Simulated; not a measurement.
# Ga3Pt2 under changes of volume

One of the cells (15.947 Å³/atom); the others are scaled copies at fixed shape and fractional positions:

```
CELL_PARAMETERS angstrom
4.22000 0.00000 0.00000
-2.11000 3.65463 0.00000
0.00000 0.00000 5.17000
ATOMIC_POSITIONS crystal
Pt 0.66667 0.33333 0.84000
Pt 0.33333 0.66667 0.16000
Ga 0.66667 0.33333 0.36700
Ga 0.33333 0.66667 0.63300
Ga 0.00000 0.00000 0.00000
```

```yaml
Program: an electronic-structure code
Functional: PBE
Potentials_or_basis: built-in PAW
Cutoff: "420 eV (not typed: the program's choice for these potentials)"
k_mesh: 7 × 7 × 5
Occupations: fermi-dirac, width 0.05 eV
Spin: no spin polarisation
```

```csv
volume (Å³/atom),energy over the lowest point (meV/atom),pressure (GPa),largest force (eV/Å)
14.990,125.83,22.9,0.685
15.309,85.13,18.1,0.651
15.628,?,?,?
15.947,30.03,9.9,0.587
16.266,13.74,6.5,0.557
16.585,3.97,3.4,0.529
16.904,0.00,0.7,0.502
```

**Question.** What does the run at 15.628 Å³/atom give?

**Answer.** Energy over the lowest point 53.56 meV/atom; pressure 13.8 GPa; largest force 0.618 eV/Å.

Worked out: A Birch-Murnaghan fit of order 3 (a polynomial in V^(-2/3)) to the other rows has its minimum at 16.98 Å³/atom, just outside them, with B0 = V·E''(V) = 135 GPa and B' = 4.9 at fixed shape and positions, which overstates the stiffness. It gives 53.52 meV/atom at 15.628 Å³/atom, against the run's 53.56, and -dE/dV = 13.8 GPa, against 13.8.

Energies are extrapolated to zero smearing.

Run times: 7 timed runs behind this (PBE single point; inputs of 5 atoms) took 3.2 to 4.3 s of wall time each (median 3.9 s), on 2 threads of Arm Neoverse V1. Launch command: `dft run input.yaml --threads 2 --pin off --max-ram 5120MiB --backend cpu --events-out ev --progress --plain --runs-dir out`. The hosts were shared, and the program was a development build.
